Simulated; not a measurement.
The calculation used DFT r2SCAN, scalar-relativistic, plane waves, PAW. Settings: cutoff 500 eV, Γ-centred meshes no coarser than 0.19 Å⁻¹ for metals and 0.3 Å⁻¹ for insulators (2π included), Gaussian smearing.

All energies are static (0 K, no zero-point motion). Larger cells and other orderings weren't all tried, so the list isn't exhaustive. For metals, differences of a few meV/atom aren't resolved. No run is spin-polarised.

Task: Which of these relaxed structures of Sc₂Al is the lowest in energy?
A.

Space group Fd-3m:1 (No. 227). a = 8.092 Å, b = 8.092 Å, c = 8.092 Å, α = 90.00°, β = 90.00°, γ = 90.00°
```csv
atom,site,symmetry,x,y,z
Sc,16d,.-3m,0.1250,0.6250,0.1250
Al,8a,-43m,0.5000,0.0000,0.5000
```

B.

Space group I4/mmm (No. 139). a = 3.143 Å, b = 3.143 Å, c = 12.907 Å, α = 90.00°, β = 90.00°, γ = 90.00°
| atom | site | symmetry | x | y | z |
| --- | --- | --- | --- | --- | --- |
| Sc | 4e | 4mm | 0.5000 | 0.5000 | 0.1533 |
| Al | 2a | 4/mmm | 0.0000 | 0.0000 | 0.0000 |

C.

Space group Immm (No. 71). a = 3.329 Å, b = 5.180 Å, c = 7.969 Å, α = 90.00°, β = 90.00°, γ = 90.00°
```csv
atom,site,symmetry,x,y,z
Sc,4j,mm2,0.0000,0.5000,0.2006
Al,2a,mmm,0.0000,0.0000,0.0000
```

D.

Space group P6_3/mmc (No. 194). a = 4.888 Å, b = 4.888 Å, c = 6.163 Å, α = 90.00°, β = 90.00°, γ = 120.00°
```tsv
atom	site	symmetry	x	y	z
Sc	2a	-3m.	0.0000	0.0000	0.0000
Sc	2d	-6m2	0.3333	0.6667	0.7500
Al	2c	-6m2	0.3333	0.6667	0.2500
```

Result: D. The P6_3/mmc (No. 194) one; the nearest of the others lies 59 meV/atom higher.

Run times: 8 of the runs behind this (r2SCAN cell relaxation) took 18 s to 21 min of wall time each (median 1.9 min), on 1 to 2 threads of various Arm Neoverse and Intel Xeon processors (where recorded). Launch command of the longest: `dft run input.yaml --threads 1 --pin off --max-ram 3072MiB --backend cpu --events-out ev --progress --plain --runs-dir out`. Some hosts were shared with other jobs. The program was a development build.
